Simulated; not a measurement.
# LiAg: varying the input, part 2 of 2

Aim: change settings of a sound input for LiAg at random, sound and unsound, see how each run ends, and step back from each failure until it runs.

DFT PBE, scalar-relativistic, plane waves, PAW for the reference; the trials change it, as their inputs show.

These settings were drawn at random to show what each does; none of the numbers is a converged property of the crystal.

The input of step 2, to which the differences refer:

```yaml
crystal:
  lattice:
    - [3.12274033, 0.0, 0.0]
    - [0.0, 3.12274033, 0.0]
    - [0.0, 0.0, 3.12274033]
  atoms:
    - { symbol: Li, position: [0.5, 0.5, 0.5] }
    - { symbol: Ag, position: [0.0, 0.0, 0.0] }
basis:
  ecutwfc: 420
kpoints:
  mp_grid: { grid: [6, 6, 6] }
hamiltonian:
  xc: pbe
scf:
  occupations: { method: gaussian, width: 0.1 }
output:
  forces: true
  stress: true
  eigenvalues: true
```

## 5. Trial 3

input.yaml, as its differences from that of step 2:

```diff
@@ -9,3 +9,3 @@
 basis:
-  ecutwfc: 420
+  ecutwfc: "8 Ha"
 kpoints:
@@ -20 +20,2 @@
   eigenvalues: true
+  optics: { e_range: [0, 10], sigma: 0.2 }
```

The run is started by

```console
$ dft run input.yaml --threads 1 --pin off --max-ram 1331MiB --backend cpu --events-out ev --progress --plain --runs-dir out
```

Standard output:

```text
Warning: basis.ecutwfc = 217.691089967904 eV is below the records' recommended 420 eV, and the density's cutoff is lower with it unless basis.ecutrho_ratio is high enough to keep the records' density cutoff: compare with a run at a higher cutoff
Warning: RAYON_NUM_THREADS=1 ignored (pool sized by the plan → 1); use --threads N
Engine: dft, x86_64-unknown-linux-gnu
Pseudopotentials: kind: paw
Pseudopotential: Li, paw, valence charge 3, recommended cutoff 420 eV (normal), Li.paw
Pseudopotential: Ag, paw, valence charge 19, recommended cutoff 420 eV (normal), Ag.paw
Functional definition: PBE
  parameter kappa = 0.804
  parameter beta = 0.06672455060314922
  exchange = pbe_x(kappa = kappa, mu = beta*pi^2/3)
  correlation = pbe_c(beta = beta)
Crystal: 2 atoms, lattice volume = 30.451 Å³
Basis set: ecut = 217.691089967904 eV, 251 PW (Γ), exchange–correlation on 32×32×32 points (8 copies of the dense FFT grid, shifted against one another)
Bands: 15, of which v1, the nominal top of the filled ones, is band 11 counted from 1 (10 counted from 0)
Symmetry: 48 space group operations
Space group: Pm-3m (ITA 221), of the structure as read, at distance tolerance 3.1e-5 Å
k-points: 20 of 216
Non-local potential: Li, projectors of the file, l = 0: 3, l = 1: 2, l = 2: 1
Non-local potential: Ag, projectors of the file, l = 0: 3, l = 1: 2, l = 2: 2, l = 3: 1
PAW form: soft (Blöchl's): semilocal exchange-correlation on the pseudo side does not see the compensation charge
PAW one-centre angular grid: Li, 110 points (default); XC on 64 Gauss nodes
PAW one-centre angular grid: Ag, 590 points (default); XC on 64 Gauss nodes
Initial density: superposition of atomic densities (neutral atoms: chi_scale 0, normalization atom), corrected by the library's trained network
Initial wavefunctions: pseudopotential atomic-orbital guess
Functional: x = pbe(κ = 0.804, μ = 0.2195149727645171), c = pbe(β = 0.06672455060314922)
SCF iter   1: F=—  HF=-7790.798316 eV  |F-HF|=—  |Δ(HF+E_count)|=         —  Δρ=7.62e-2  dr2=8.58e-1  ethr=1.77e-3  ⟨swp⟩=4.0  Hψ=1301  notcnv=0
preconditioner: auto → none  [insulator: Δε(μ)=0.157 eV  Ē_g=10.967 eV  σ=0.100 eV  W_gap=0.70  n_scr=6 (ndim 8)  ℏωp=23.3 eV  f_vac=0.000  D(μ)=0.98/eV (n_scr^D=6)  ε∞_Penn≈5.5]
SCF iter   2: F=—  HF=-7790.446473 eV  |F-HF|=—  |Δ(HF+E_count)|=   3.52e-1  Δρ=1.92e-2  dr2=2.94e-2  ethr=1.77e-3  ⟨swp⟩=2.0  Hψ=755  notcnv=0  defer=3
SCF iter   3: F=—  HF=-7790.442793 eV  |F-HF|=—  |Δ(HF+E_count)|=   3.68e-3  Δρ=5.80e-3  dr2=3.72e-3  ethr=1.34e-4  ⟨swp⟩=2.5  Hψ=522  notcnv=0  defer=4
SCF iter   4: F=—  HF=-7790.444184 eV  |F-HF|=—  |Δ(HF+E_count)|=   1.39e-3  Δρ=3.51e-4  dr2=2.09e-5  ethr=1.69e-5  ⟨swp⟩=2.0  Hψ=360  notcnv=0  defer=4
SCF iter   5: F=—  HF=-7790.444147 eV  |F-HF|=—  |Δ(HF+E_count)|=   3.63e-5  Δρ=2.28e-5  dr2=1.55e-7  ethr=9.52e-8  ⟨swp⟩=2.4  Hψ=474  notcnv=0  defer=4
SCF iter   6: F=—  HF=-7790.444143 eV  |F-HF|=—  |Δ(HF+E_count)|=   4.35e-6  Δρ=1.78e-6  dr2=9.56e-10  ethr=7.06e-10  ⟨swp⟩=2.0  Hψ=397  notcnv=0  defer=4
SCF iter   7: F=-7790.444143 eV  HF=-7790.444143 eV  |F-HF|=1.82e-12  |Δ(HF+E_count)|=  7.46e-11  Δρ=1.00e-7  dr2=1.29e-12  ethr=1.00e-12  ⟨swp⟩=3.9  Hψ=1306  notcnv=0
SCF 1 converged in 7 iterations: F = -7790.444143 eV  dr2 = 1.29e-12
Optics k sum: 0 of 20 k-points
[...]
SCF converged after 7 iterations
Free energy (F): -7790.444143 eV
Harris-Foulkes:  -7790.444143 eV  (|F-HF|=1.82e-12)
Internal energy: -7790.442058 eV  (E = F + TS)
E sigma→0 (E₀):  -7790.443100 eV
Entropy (-TS):   -0.002085 eV (-1.043 meV/atom)
Fermi energy:    10.592394 eV
--- Per-component energies (eV) ---
  E_band       = -435.215288
  E_kinetic    = 572.704992
  E_local      = -2925.522233  (includes V_loc(G=0)·N_el)
  E_nonlocal   = 28.757036
  E_hartree    = 1284.293698
  E_xc         = -200.514421
  E_vxc        = -255.064543  (∫ρ·V_xc dr)
  E_paw        = -3918.954864  (= ΣΔE_a)
  E_vpaw       = -424.682198  (= ΣTr[D̂ρ^β])
  E_aug_tail   = 0.004263  (compensation charges beyond the density's cutoff)
  E_ewald      = -2631.210529
  E_smearing   = -0.002085  (= −TS)
  E_closure    = 0.000000  (closes the sum)
  Σ components = -7790.444143   (vs F -7790.444143, Δ=0.00e0)
--- Forces (eV/Å), atoms counted from 1 ---
  atom   1  Li     0.00000000    -0.00000000    -0.00000000
  atom   2  Ag     0.00000000     0.00000000    -0.00000000
  max |Σ_I F_I| component: 5.92e-31 eV/Å
--- Stress (GPa, compression-positive) ---
        5.328855      -0.000000       0.000000
       -0.000000       5.328855       0.000000
        0.000000       0.000000       5.328855
  P = ⅓ Tr σ = 5.3289 GPa (53.289 kbar)
--- Band table (eV; the first three rows and the last of 20) ---
  k-point 0: bands = ["-82.9126", "-46.0350", "-46.0350", "-46.0350", "-35.1917", "4.6205", "4.9928", "4.9928", "6.2983", "6.2983", "6.2983", "17.8884", "17.8884", "17.8884", "22.6663"]
  k-point 1: bands = ["-82.8824", "-45.9493", "-45.9493", "-45.9395", "-35.1641", "4.9150", "5.1318", "5.4430", "6.4043", "6.4043", "6.5655", "15.7195", "18.6282", "18.6282", "22.6745"]
  k-point 2: bands = ["-82.8788", "-45.9437", "-45.9437", "-45.9118", "-35.1529", "5.1042", "5.2579", "6.2347", "6.2347", "6.5602", "6.9353", "12.4596", "20.3744", "20.3744", "22.5498"]
  k-point 19: bands = ["-82.8426", "-45.8649", "-45.8649", "-45.8649", "-35.1128", "5.3164", "5.3164", "5.3164", "7.3389", "7.3389", "15.5837", "15.5837", "15.5837", "17.3878", "17.3878"]
```

Run time: 16 s. Hardware: 1 thread of an x86-64 CPU, shared host; peak memory 0.42 GiB.

The run converges in 7 SCF iterations on 20 irreducible k-points: energy 2.62 eV per atom above the reference, pressure 5.33 GPa, no gap on the mesh. It warns that the cutoff lies under the recommended one.

## 6. Trial 4

input.yaml, as its differences from that of step 2:

```diff
@@ -8,2 +8,3 @@
     - { symbol: Ag, position: [0.0, 0.0, 0.0] }
+total_charge: -40
 basis:
@@ -13,5 +14,7 @@
 hamiltonian:
-  xc: pbe
+  xc: lda
 scf:
   occupations: { method: gaussian, width: 0.1 }
+  max_iter: 3
+  convergence: { accept_max_iter: true }
 output:
@@ -19,2 +22,2 @@
   stress: true
-  eigenvalues: true
+  eigenvalues: false
```

The run is started by

```console
$ dft run input.yaml --threads 1 --pin off --max-ram 1331MiB --backend cpu --events-out ev --progress --plain --runs-dir out
```

Standard output:

```text
Warning: output.stress: scf.convergence.accept_max_iter lets an SCF close with its threshold on dr2 unmet. What such a close leaves in the stress no threshold then bounds, and a free energy that looks settled does not show it. To mend it, remove scf.convergence.accept_max_iter
settings of this run that can trade accuracy for cost: scf.convergence.accept_max_iter: true; output.eigenvalues: false. Do not mix this run's numbers with those of runs without the same settings; the input reference describes each key
Warning: RAYON_NUM_THREADS=1 ignored (pool sized by the plan → 1); use --threads N
Engine: dft, x86_64-unknown-linux-gnu
Pseudopotentials: kind: paw
Pseudopotential: Li, paw, valence charge 3, recommended cutoff 420 eV (normal), Li.paw
Pseudopotential: Ag, paw, valence charge 19, recommended cutoff 420 eV (normal), Ag.paw
Functional definition: SPW92
  exchange = slater_x
  correlation = pw_c
Crystal: 2 atoms, lattice volume = 30.451 Å³
Basis set: ecut = 420 eV, 619 PW (Γ)
Bands: 38, of which v1, the nominal top of the filled ones, is band 31 counted from 1 (30 counted from 0)
Symmetry: 48 space group operations
Space group: Pm-3m (ITA 221), of the structure as read, at distance tolerance 3.1e-5 Å
k-points: 20 of 216
Non-local potential: Li, projectors of the file, l = 0: 3, l = 1: 2, l = 2: 1
Non-local potential: Ag, projectors of the file, l = 0: 3, l = 1: 2, l = 2: 2, l = 3: 1
PAW form: soft (Blöchl's): semilocal exchange-correlation on the pseudo side does not see the compensation charge
PAW frozen core: Ag, regenerated for the run's functional, and the local potential with it (the file was generated under x = pbe(κ = 0.804, μ = 0.2195149727645171), c = pbe(β = 0.06672455060314922))
PAW one-centre angular grid: Li, 110 points (default); XC on 64 Gauss nodes
PAW one-centre angular grid: Ag, 590 points (default); XC on 64 Gauss nodes
Initial density: superposition of atomic densities (neutral atoms scaled as one to the charged cell's electrons: chi_scale 0, normalization atom), corrected by the library's trained network
Initial wavefunctions: pseudopotential atomic-orbital guess
Functional: x = slater, c = lda
SCF iter   1: F=—  HF=-16205.362068 eV  |F-HF|=—  |Δ(HF+E_count)|=         —  Δρ=6.21e0  dr2=1.64e4  ethr=1.77e-3  ⟨swp⟩=3.7  Hψ=15355  notcnv=0
preconditioner: auto → Resta (q_TF=auto, 3.072 Å⁻¹)  ε∞=4.0  [insulator: Δε(μ)=0.242 eV  Ē_g=26.833 eV  σ=0.100 eV  W_gap=0.66  n_scr=18 (ndim 8)  ℏωp=46.8 eV  f_vac=0.000  D(μ)=0.59/eV (n_scr^D=0)  ε∞_Penn≈4.0]
SCF iter   2: F=—  HF=-9322.735146 eV  |F-HF|=—  |Δ(HF+E_count)|=    6.88e3  Δρ=4.16e0  dr2=6.94e3  ethr=1.77e-3  ⟨swp⟩=1.8  Hψ=7478  notcnv=0
preconditioner: auto → Kerker (q_TF=auto, 3.072 Å⁻¹)  [metal: Δε(μ)=0.049 eV  Ē_g=27.331 eV  σ=0.100 eV  W_gap=0.27  n_scr=18 (ndim 8)  ℏωp=49.5 eV  f_vac=0.000  D(μ)=2.74/eV (n_scr^D=32)]
SCF iter   3: F=-1941.628042 eV  HF=-9410.895264 eV  |F-HF|=7.47e3  |Δ(HF+E_count)|=    8.82e1  Δρ=4.68e0  dr2=8.63e3  ethr=1.77e-3  ⟨swp⟩=2.4  Hψ=15380  notcnv=0
stopped at the declared iteration budget: scf.max_iter = 3 spent with dr2 = 8.6e3 eV against the standard gate 1.0e-7 eV (scf.convergence.accept_max_iter; the run is reported unconverged — every observable carries the unconverged density's error)
SCF 1 stopped at its iteration budget after 3 iterations (unconverged): F = -1941.628042 eV  dr2 = 8.63e3
SCF stopped at the declared iteration budget after 3 iterations (unconverged)
Free energy (F): -1941.628042 eV
Harris-Foulkes:  -9410.895264 eV  (|F-HF|=7.47e3)
Internal energy: -1941.624215 eV  (E = F + TS)
E sigma→0 (E₀):  -1941.626129 eV
Entropy (-TS):   -0.003827 eV (-1.914 meV/atom)
Fermi energy:    31.161297 eV
--- Per-component energies (eV) ---
  E_band       = -3602.224559
  E_kinetic    = 3446.303109
  E_local      = -7610.423873  (includes V_loc(G=0)·N_el)
  E_nonlocal   = 1289.990266
  E_hartree    = 9195.212153
  E_xc         = -818.995918
  E_vxc        = -1067.451738  (∫ρ·V_xc dr)
  E_paw        = -4813.224878  (= ΣΔE_a)
  E_vpaw       = -396.424783  (= ΣTr[D̂ρ^β])
  E_aug_tail   = 0.000647  (compensation charges beyond the density's cutoff)
  E_ewald      = -2631.210529
  E_core_change = 0.724807  (= ΣΔE_core)
  E_smearing   = -0.003827  (= −TS)
  E_closure    = -0.000000  (closes the sum)
  E_deformation_potential = -719.952220  (in the stress; not in F)
  Σ components = -1941.628042   (vs F -1941.628042, Δ=0.00e0)
--- Forces (eV/Å), atoms counted from 1 ---
  atom   1  Li     0.00000000    -0.00000000     0.00000000
  atom   2  Ag     0.00000000    -0.00000000     0.00000000
  max |Σ_I F_I| component: 2.58e-21 eV/Å
--- Stress (GPa, compression-positive) ---
    16573.156448       0.000000       0.000000
        0.000000   16573.156448       0.000000
        0.000000       0.000000   16573.156448
  P = ⅓ Tr σ = 16573.1564 GPa (165731.564 kbar)
settings of this run that can trade accuracy for cost: scf.convergence.accept_max_iter: true; output.eigenvalues: false. Do not mix this run's numbers with those of runs without the same settings; the input reference describes each key
```

It took 8.8 s on 1 thread of an x86-64 CPU, shared host; peak memory 0.3 GiB.

The run stops unconverged after 3 SCF iterations (the limit was accepted, so it prints numbers of an unconverged density).

## 7. Trial 4, with the SCF limits set back

input.yaml, as its differences from that of step 6:

```diff
@@ -17,4 +17,3 @@
   occupations: { method: gaussian, width: 0.1 }
-  max_iter: 3
-  convergence: { accept_max_iter: true }
+  max_iter: 100
 output:
```

The run is started by

```console
$ dft run input.yaml --threads 1 --pin off --max-ram 1331MiB --backend cpu --events-out ev --progress --plain --runs-dir out
```

Standard output:

```text
settings of this run that can trade accuracy for cost: output.eigenvalues: false. Do not mix this run's numbers with those of runs without the same settings; the input reference describes each key
Warning: RAYON_NUM_THREADS=1 ignored (pool sized by the plan → 1); use --threads N
Engine: dft, x86_64-unknown-linux-gnu
Pseudopotentials: kind: paw
Pseudopotential: Li, paw, valence charge 3, recommended cutoff 420 eV (normal), Li.paw
Pseudopotential: Ag, paw, valence charge 19, recommended cutoff 420 eV (normal), Ag.paw
Functional definition: SPW92
  exchange = slater_x
  correlation = pw_c
Crystal: 2 atoms, lattice volume = 30.451 Å³
Basis set: ecut = 420 eV, 619 PW (Γ)
Bands: 38, of which v1, the nominal top of the filled ones, is band 31 counted from 1 (30 counted from 0)
Symmetry: 48 space group operations
Space group: Pm-3m (ITA 221), of the structure as read, at distance tolerance 3.1e-5 Å
k-points: 20 of 216
Non-local potential: Li, projectors of the file, l = 0: 3, l = 1: 2, l = 2: 1
Non-local potential: Ag, projectors of the file, l = 0: 3, l = 1: 2, l = 2: 2, l = 3: 1
PAW form: soft (Blöchl's): semilocal exchange-correlation on the pseudo side does not see the compensation charge
PAW frozen core: Ag, regenerated for the run's functional, and the local potential with it (the file was generated under x = pbe(κ = 0.804, μ = 0.2195149727645171), c = pbe(β = 0.06672455060314922))
PAW one-centre angular grid: Li, 110 points (default); XC on 64 Gauss nodes
PAW one-centre angular grid: Ag, 590 points (default); XC on 64 Gauss nodes
Initial density: superposition of atomic densities (neutral atoms scaled as one to the charged cell's electrons: chi_scale 0, normalization atom), corrected by the library's trained network
Initial wavefunctions: pseudopotential atomic-orbital guess
Functional: x = slater, c = lda
SCF iter   1: F=—  HF=-16205.363829 eV  |F-HF|=—  |Δ(HF+E_count)|=         —  Δρ=6.21e0  dr2=1.64e4  ethr=1.77e-3  ⟨swp⟩=39.6  Hψ=13931  notcnv=0  defer=8
preconditioner: auto → Resta (q_TF=auto, 3.072 Å⁻¹)  ε∞=4.0  [insulator: Δε(μ)=0.240 eV  Ē_g=26.827 eV  σ=0.100 eV  W_gap=0.66  n_scr=18 (ndim 8)  ℏωp=46.8 eV  f_vac=0.000  D(μ)=0.59/eV (n_scr^D=0)  ε∞_Penn≈4.0]
SCF iter   2: F=—  HF=-9323.310664 eV  |F-HF|=—  |Δ(HF+E_count)|=    6.88e3  Δρ=4.16e0  dr2=6.94e3  ethr=1.77e-3  ⟨swp⟩=11.3  Hψ=6112  notcnv=0  defer=51
preconditioner: auto → Kerker (q_TF=auto, 3.072 Å⁻¹)  [metal: Δε(μ)=0.047 eV  Ē_g=27.420 eV  σ=0.100 eV  W_gap=0.25  n_scr=18 (ndim 8)  ℏωp=49.5 eV  f_vac=0.000  D(μ)=2.73/eV (n_scr^D=32)]
SCF iter   3: F=—  HF=-9411.877828 eV  |F-HF|=—  |Δ(HF+E_count)|=    8.86e1  Δρ=4.68e0  dr2=8.63e3  ethr=1.77e-3  ⟨swp⟩=20.8  Hψ=13977  notcnv=0  defer=61
SCF iter   4: F=—  HF=-7159.602384 eV  |F-HF|=—  |Δ(HF+E_count)|=    2.25e3  Δρ=2.45e0  dr2=2.48e3  ethr=1.77e-3  ⟨swp⟩=11.8  Hψ=6088  notcnv=0  defer=36
SCF iter   5: F=—  HF=-6705.846778 eV  |F-HF|=—  |Δ(HF+E_count)|=    4.54e2  Δρ=1.17e0  dr2=5.53e2  ethr=1.77e-3  ⟨swp⟩=11.7  Hψ=6943  notcnv=0  defer=42
SCF iter   6: F=—  HF=-6640.309748 eV  |F-HF|=—  |Δ(HF+E_count)|=    6.55e1  Δρ=8.20e-1  dr2=2.78e2  ethr=1.77e-3  ⟨swp⟩=7.5  Hψ=2967  notcnv=0  defer=29
SCF iter   7: F=—  HF=-6591.860244 eV  |F-HF|=—  |Δ(HF+E_count)|=    4.84e1  Δρ=4.54e-1  dr2=7.76e1  ethr=1.77e-3  ⟨swp⟩=6.8  Hψ=2481  notcnv=0  defer=31
SCF iter   8: F=—  HF=-6573.604729 eV  |F-HF|=—  |Δ(HF+E_count)|=    1.83e1  Δρ=2.00e-1  dr2=1.46e1  ethr=1.77e-3  ⟨swp⟩=6.2  Hψ=2422  notcnv=0  defer=30
```

Run time: 7 s. Hardware: 1 thread of an x86-64 CPU, shared host.

Time ran out before the run ended; nothing from it is used below.

The trial was not followed further.

## 8. Summary of the trials

This closing draws on all 2 parts.

| trial | keys drawn | first outcome | set back | last run, energy against the reference (per atom) | its CPU time |
| --- | --- | --- | --- | --- | --- |
| 1 | the dispersion correction, the spin settings | converged | none | n/a | 4.8 s |
| 2 | the occupations, the functional | converged | none | n/a | 3.5 s |
| 3 | the wavefunction cutoff, the task | converged | none | 2.62 eV | 16 s |
| 4 | the charge, the SCF limits, the outputs asked, the functional | not converged | the SCF limits | n/a | 6.8 s |

Of the 4 drawn inputs in this table 3 converged at once. Energies (at zero smearing) are compared only where functional, U, dispersion, potentials, charge, fields and number of atoms are the reference's. Settings here are deliberately varied, not converged.
